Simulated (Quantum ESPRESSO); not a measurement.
# CrB4 (Immm) in Quantum ESPRESSO: reference runs

How does CrB4 come out in PBEsol? The cell is run as given.

Program: Quantum ESPRESSO 7.5. These are calculated values, not measurements. Logs are shortened: lines on timing, memory, paths and dates and some standing lists are left out, and cuts for length are marked.

**1. Starting point**

Symmetry: Immm, No. 71, orthorhombic system. Conventional cell: a = 2.872 Å, b = 4.748 Å, c = 5.486 Å, α = 90.00°, β = 90.00°, γ = 90.00°. Cr (site symmetry mmm) is surrounded by 12 B at 2.10 to 2.22 Å. Around B (site symmetry m) lie 4 B at 1.71 to 1.85 Å.

**2. Single point, PBEsol, collinear spin, ferromagnetic start**

pw.in reads:

```
&CONTROL
  calculation = 'scf'
  prefix = 'pwscf'
  outdir = './tmp'
  pseudo_dir = './pseudo'
  tprnfor = .true.
  tstress = .true.
  disk_io = 'low'
/
&SYSTEM
  ibrav = 0
  celldm(1) = 8
  nat = 5
  ntyp = 2
  ecutwfc = 45
  ecutrho = 360
  nbnd = 23
  occupations = 'smearing'
  smearing = 'fd'
  degauss = 0.00367493
  nspin = 2
  starting_magnetization(1) = 0.2143
  starting_magnetization(2) = 0
/
&ELECTRONS
  conv_thr = 1d-09
  electron_maxstep = 120
  mixing_beta = 0.3
/
ATOMIC_SPECIES
Cr    51.9961 cr_pbesol_v1.5.uspp.F.UPF
B     10.8100 b_pbesol_v1.4.uspp.F.UPF
CELL_PARAMETERS alat
 -0.3391704070055   0.5607998490593   0.6478926018279
  0.3391704070055  -0.5607998490593   0.6478926018279
  0.3391704070055   0.5607998490593  -0.6478926018279
ATOMIC_POSITIONS crystal
Cr     0.0000000000    0.0000000000    0.0000000000
B      0.5374000000    0.3441000000    0.1933000000
B      0.4626000000    0.6559000000    0.8067000000
B      0.8492000000    0.6559000000    0.1933000000
B      0.1508000000    0.3441000000    0.8067000000
K_POINTS automatic
11 11 11 0 0 0
```

pp_density.in reads:

```
&INPUTPP
  prefix = 'pwscf'
  outdir = './tmp'
  filplot = 'density.dat'
  plot_num = 0
/
&PLOT
  nfile = 1
  filepp(1) = 'density.dat'
  iflag = 3
  output_format = 6
  fileout = 'density.cube'
/
```

pp_potential.in reads:

```
&INPUTPP
  prefix = 'pwscf'
  outdir = './tmp'
  filplot = 'potential.dat'
  plot_num = 11
/
&PLOT
  nfile = 1
  filepp(1) = 'potential.dat'
  iflag = 3
  output_format = 6
  fileout = 'potential.cube'
/
```

pp_spin.in reads:

```
&INPUTPP
  prefix = 'pwscf'
  outdir = './tmp'
  filplot = 'spin.dat'
  plot_num = 6
/
&PLOT
  nfile = 1
  filepp(1) = 'spin.dat'
  iflag = 3
  output_format = 6
  fileout = 'spin.cube'
/
```

Potentials or basis: GBRV 1.5 PBEsol.

Command:

```
OMP_NUM_THREADS=1 mpirun -n 2 pw.x -nk 2 -in pw.in > pw.out
OMP_NUM_THREADS=1 mpirun -n 1 pp.x -in pp_density.in > pp_density.out
OMP_NUM_THREADS=1 mpirun -n 1 pp.x -in pp_potential.in > pp_potential.out
OMP_NUM_THREADS=1 mpirun -n 1 pp.x -in pp_spin.in > pp_spin.out
```

pw.out:

```text
This program is part of the open-source Quantum ESPRESSO suite
     for quantum simulation of materials; please cite
         "P. Giannozzi et al., J. Phys.:Condens. Matter 21 395502 (2009);
         "P. Giannozzi et al., J. Phys.:Condens. Matter 29 465901 (2017);
         "P. Giannozzi et al., J. Chem. Phys. 152 154105 (2020);
     in publications or presentations arising from this work. More details at

     Message from routine setup:
     using ibrav=0 with symmetry is DISCOURAGED, use correct ibrav instead

     K-points division:     npool     =       2
     Subspace diagonalization in iterative solution of the eigenvalue problem:
     a serial algorithm will be used

     G-vector sticks info
     --------------------
     sticks:   dense  smooth     PW     G-vecs:    dense   smooth      PW
     Sum        1565     781    269                29149    10323    2057

     Using Slab Decomposition

     bravais-lattice index     =            0
     lattice parameter (alat)  =       8.0000  a.u.
     unit-cell volume          =     252.3823 (a.u.)^3
     number of atoms/cell      =            5
     number of atomic types    =            2
     number of electrons       =        26.00
     number of Kohn-Sham states=           23
     kinetic-energy cutoff     =      45.0000  Ry
     charge density cutoff     =     360.0000  Ry
     scf convergence threshold =      1.0E-09
     mixing beta               =       0.3000
     number of iterations used =            8  plain     mixing
     Exchange-correlation= SLA  PW   PSX  PSC
                           (   1   4  10   8   0   0   0)

     celldm(1)=   8.000000  celldm(2)=   0.000000  celldm(3)=   0.000000
     celldm(4)=   0.000000  celldm(5)=   0.000000  celldm(6)=   0.000000

     crystal axes: (cart. coord. in units of alat)
               a(1) = (  -0.339170   0.560800   0.647893 )
               a(2) = (   0.339170  -0.560800   0.647893 )
               a(3) = (   0.339170   0.560800  -0.647893 )

     reciprocal axes: (cart. coord. in units 2 pi/alat)
               b(1) = (  0.000000  0.891584  0.771733 )
               b(2) = (  1.474185 -0.000000  0.771733 )
               b(3) = (  1.474185  0.891584  0.000000 )

     PseudoPot. # 1 for Cr read from file:
     cr_pbesol_v1.5.uspp.F.UPF
     Pseudo is Ultrasoft + core correction, Zval = 14.0
     Generated by new atomic code, or converted to UPF format
     Using radial grid of  857 points,  6 beta functions with:
                l(1) =   0
                l(2) =   0
                l(3) =   1
                l(4) =   1
                l(5) =   2
                l(6) =   2
     Q(r) pseudized with  8 coefficients,  rinner =    0.950   0.950   0.950
                                                       0.950   0.950

     PseudoPot. # 2 for B  read from file:
     b_pbesol_v1.4.uspp.F.UPF
     Pseudo is Ultrasoft + core correction, Zval =  3.0
     Generated by new atomic code, or converted to UPF format
     Using radial grid of  781 points,  4 beta functions with:
                l(1) =   0
                l(2) =   0
                l(3) =   1
                l(4) =   1
     Q(r) pseudized with  8 coefficients,  rinner =    1.100   1.100   1.100

     atomic species   valence    mass     pseudopotential
     Cr               14.00    51.99610     Cr( 1.00)
     B                 3.00    10.81000     B ( 1.00)

     Starting magnetic structure
     atomic species   magnetization
     Cr              0.214
     B               0.000

      8 Sym. Ops., with inversion, found

   Cartesian axes

     site n.     atom                  positions (alat units)
         1        Cr     tau(   1) = (   0.0000000   0.0000000   0.0000000  )
         2        B      tau(   2) = (   0.0000000   0.2168052   0.4458797  )
         3        B      tau(   3) = (   0.3391704   0.3439946   0.2020129  )
         4        B      tau(   4) = (   0.0000000   0.2168052   0.8499055  )
         5        B      tau(   5) = (   0.3391704   0.3439946  -0.2020129  )

     number of k points=   216  Fermi-Dirac smearing, width (Ry)=  0.0037

     Number of k-points >= 100: set verbosity='high' to print them.

     Dense  grid:    29149 G-vectors     FFT dimensions: (  45,  45,  45)

     Smooth grid:    10323 G-vectors     FFT dimensions: (  32,  32,  32)

     Check: negative core charge=   -0.000004
     Generating pointlists ...
     new r_m :   0.2045 (alat units)  1.6361 (a.u.) for type    1
     new r_m :   0.1667 (alat units)  1.3333 (a.u.) for type    2

     Initial potential from superposition of free atoms

     starting charge      24.9989, renormalised to      26.0000

     negative rho (up, down):  4.876E-04 3.109E-04
     Starting wfcs are   26 randomized atomic wfcs

     Self-consistent Calculation

     iteration #  1     ecut=    45.00 Ry     beta= 0.30
     Davidson diagonalization with overlap
     ethr =  1.00E-02,  avg # of iterations =  3.1

     negative rho (up, down):  5.974E-04 7.079E-04

     total energy              =    -200.04537045 Ry
     estimated scf accuracy    <       2.93392907 Ry

     total magnetization       =     0.48 Bohr mag/cell
     absolute magnetization    =     0.87 Bohr mag/cell

     iteration #  2     ecut=    45.00 Ry     beta= 0.30
     Davidson diagonalization with overlap
     ethr =  1.00E-02,  avg # of iterations =  2.1

     negative rho (up, down):  4.211E-04 5.341E-04

     total energy              =    -200.35794665 Ry
     estimated scf accuracy    <       4.46144864 Ry

     total magnetization       =     0.74 Bohr mag/cell
     absolute magnetization    =     1.33 Bohr mag/cell

     iteration #  3     ecut=    45.00 Ry     beta= 0.30
     Davidson diagonalization with overlap
     ethr =  1.00E-02,  avg # of iterations =  1.0

     negative rho (up, down):  3.194E-04 9.268E-04

     total energy              =    -200.88541596 Ry
     estimated scf accuracy    <       0.17581372 Ry

     total magnetization       =     0.43 Bohr mag/cell
     absolute magnetization    =     1.07 Bohr mag/cell

     iteration #  4     ecut=    45.00 Ry     beta= 0.30
     Davidson diagonalization with overlap
     ethr =  6.76E-04,  avg # of iterations =  2.4

     negative rho (up, down):  3.085E-04 8.685E-04

     total energy              =    -200.93069930 Ry
     estimated scf accuracy    <       0.22052245 Ry

     total magnetization       =     0.14 Bohr mag/cell
     absolute magnetization    =     0.67 Bohr mag/cell

     iteration #  5     ecut=    45.00 Ry     beta= 0.30
     Davidson diagonalization with overlap
     ethr =  6.76E-04,  avg # of iterations =  1.0

     negative rho (up, down):  3.380E-04 7.350E-04

     total energy              =    -200.94155347 Ry
     estimated scf accuracy    <       0.02889438 Ry

     total magnetization       =     0.11 Bohr mag/cell
     absolute magnetization    =     0.54 Bohr mag/cell

     iteration #  6     ecut=    45.00 Ry     beta= 0.30
     Davidson diagonalization with overlap
     ethr =  1.11E-04,  avg # of iterations =  1.5

     negative rho (up, down):  3.683E-04 6.045E-04

     total energy              =    -200.94202140 Ry
     estimated scf accuracy    <       0.01347555 Ry

     total magnetization       =     0.05 Bohr mag/cell
     absolute magnetization    =     0.34 Bohr mag/cell

     iteration #  7     ecut=    45.00 Ry     beta= 0.30
     Davidson diagonalization with overlap
     ethr =  5.18E-05,  avg # of iterations =  1.4

     negative rho (up, down):  4.101E-04 4.888E-04

     total energy              =    -200.94379960 Ry
     estimated scf accuracy    <       0.00054539 Ry

     total magnetization       =     0.02 Bohr mag/cell
     absolute magnetization    =     0.16 Bohr mag/cell

     iteration #  8     ecut=    45.00 Ry     beta= 0.30
     Davidson diagonalization with overlap
     ethr =  2.10E-06,  avg # of iterations =  4.9

     negative rho (up, down):  4.259E-04 4.494E-04

     total energy              =    -200.94399917 Ry
     estimated scf accuracy    <       0.00021668 Ry

     total magnetization       =     0.01 Bohr mag/cell
     absolute magnetization    =     0.08 Bohr mag/cell

     iteration #  9     ecut=    45.00 Ry     beta= 0.30
     Davidson diagonalization with overlap
     ethr =  8.33E-07,  avg # of iterations =  1.4

     negative rho (up, down):  4.378E-04 4.377E-04

     total energy              =    -200.94406575 Ry
     estimated scf accuracy    <       0.00003340 Ry

     total magnetization       =     0.00 Bohr mag/cell
     absolute magnetization    =     0.03 Bohr mag/cell

     iteration # 10     ecut=    45.00 Ry     beta= 0.30
     Davidson diagonalization with overlap
     ethr =  1.28E-07,  avg # of iterations =  1.7

     negative rho (up, down):  4.382E-04 4.374E-04

     total energy              =    -200.94408445 Ry
     estimated scf accuracy    <       0.00000070 Ry

     total magnetization       =     0.00 Bohr mag/cell
     absolute magnetization    =     0.01 Bohr mag/cell

     iteration # 11     ecut=    45.00 Ry     beta= 0.30
     Davidson diagonalization with overlap
     ethr =  2.70E-09,  avg # of iterations =  2.5

     negative rho (up, down):  4.381E-04 4.374E-04

     total energy              =    -200.94408495 Ry
     estimated scf accuracy    <       0.00000020 Ry

     total magnetization       =     0.00 Bohr mag/cell
     absolute magnetization    =     0.00 Bohr mag/cell

     iteration # 12     ecut=    45.00 Ry     beta= 0.30
     Davidson diagonalization with overlap
     ethr =  7.71E-10,  avg # of iterations =  2.0

     negative rho (up, down):  4.377E-04 4.377E-04

     total energy              =    -200.94408516 Ry
     estimated scf accuracy    <       0.00000003 Ry

     total magnetization       =    -0.00 Bohr mag/cell
     absolute magnetization    =     0.00 Bohr mag/cell

     iteration # 13     ecut=    45.00 Ry     beta= 0.30
     Davidson diagonalization with overlap
     ethr =  1.13E-10,  avg # of iterations =  2.0

     negative rho (up, down):  4.377E-04 4.377E-04

     total energy              =    -200.94408518 Ry
     estimated scf accuracy    <          3.7E-09 Ry

     total magnetization       =     0.00 Bohr mag/cell
     absolute magnetization    =     0.00 Bohr mag/cell

     iteration # 14     ecut=    45.00 Ry     beta= 0.30
     Davidson diagonalization with overlap
     ethr =  1.43E-11,  avg # of iterations =  2.0

     negative rho (up, down):  4.377E-04 4.377E-04

     Magnetic moment per site  (integrated on atomic sphere of radius R)
     atom   1 (R=0.205)  charge= 11.3754  magn= -0.0000
     atom   2 (R=0.167)  charge=  1.2710  magn=  0.0000
     atom   3 (R=0.167)  charge=  1.2710  magn=  0.0000
     atom   4 (R=0.167)  charge=  1.2710  magn=  0.0000
     atom   5 (R=0.167)  charge=  1.2710  magn=  0.0000

     End of self-consistent calculation

     Number of k-points >= 100: set verbosity='high' to print the bands.

     the Fermi energy is    13.5240 ev

!    total energy              =    -200.94408519 Ry
     estimated scf accuracy    <          3.3E-10 Ry
     smearing contrib. (-TS)   =      -0.00027888 Ry
     internal energy E=F+TS    =    -200.94380631 Ry

     The total energy is F=E-TS. E is the sum of the following terms:
     one-electron contribution =     -85.33376388 Ry
     hartree contribution      =      56.46535455 Ry
     xc contribution           =     -34.17370237 Ry
     ewald contribution        =    -137.90169462 Ry

     total magnetization       =    -0.00 Bohr mag/cell
     absolute magnetization    =     0.00 Bohr mag/cell

     convergence has been achieved in  14 iterations

     negative rho (up, down):  4.377E-04 4.377E-04

     Forces acting on atoms (cartesian axes, Ry/au):

     atom    1 type  1   force =     0.00000000    0.00000000    0.00000000
     atom    2 type  2   force =    -0.00000000    0.01051632   -0.01556882
     atom    3 type  2   force =    -0.00000000   -0.01051632    0.01556882
     atom    4 type  2   force =    -0.00000000    0.01051632    0.01556882
     atom    5 type  2   force =     0.00000000   -0.01051632   -0.01556882

     Total force =     0.037576     Total SCF correction =     0.000002

     Computing stress (Cartesian axis) and pressure

     negative rho (up, down):  4.377E-04 4.377E-04
          total   stress  (Ry/bohr**3)                   (kbar)     P=      -70.89
  -0.00072509  -0.00000000  -0.00000000         -106.66       -0.00       -0.00
  -0.00000000  -0.00043879  -0.00000000           -0.00      -64.55       -0.00
  -0.00000000  -0.00000000  -0.00028176           -0.00       -0.00      -41.45

=------------------------------------------------------------------------------=
   JOB DONE.
=------------------------------------------------------------------------------=
```

It took 1.8 min on 2 MPI ranks of Arm Neoverse V2, shared host; peak memory 0.44 GiB.

Results:

```yaml
Free_energy: -2733.9836 eV
Pressure: -7.1 GPa
Largest_force: 0.483 eV/Å
Band_gap_on_the_k_mesh: none (metal or under the smearing width)
Net_moment: 0.00 μB per cell
Absolute_moment: 0.00 μB per cell
Valence_electrons_inside_the_program's_atomic_spheres: Cr 11.38; B 1.27
```

Forces on the atoms (eV/Å):
```
Cr   0.000  0.000  0.000
B    0.000  0.270 -0.400
B    0.000 -0.270  0.400
B    0.000  0.270  0.400
B    0.000 -0.270 -0.400
```

Stress tensor (GPa, compression positive):
```
-10.67   0.00   0.00
  0.00  -6.45   0.00
  0.00   0.00  -4.14
```

Levels at points of the mesh, in eV from the Fermi level:
Spin up:
```tsv
k point	band 10	band 11	band 12	band 13	band 14	band 15	band 16	band 17
(0.00, 0.00, 0.00)	-4.51	-2.58	-2.30	-0.76	3.25	4.04	4.09	4.44
```
Spin down:
| k point | band 11 | band 12 | band 13 | band 14 | band 15 | band 16 |
| --- | --- | --- | --- | --- | --- | --- |
| (0.00, 0.00, 0.00) | -2.58 | -2.30 | -0.76 | 3.25 | 4.04 | 4.09 |

Caveat: the starting moments collapsed, and a magnetic state may lie lower.
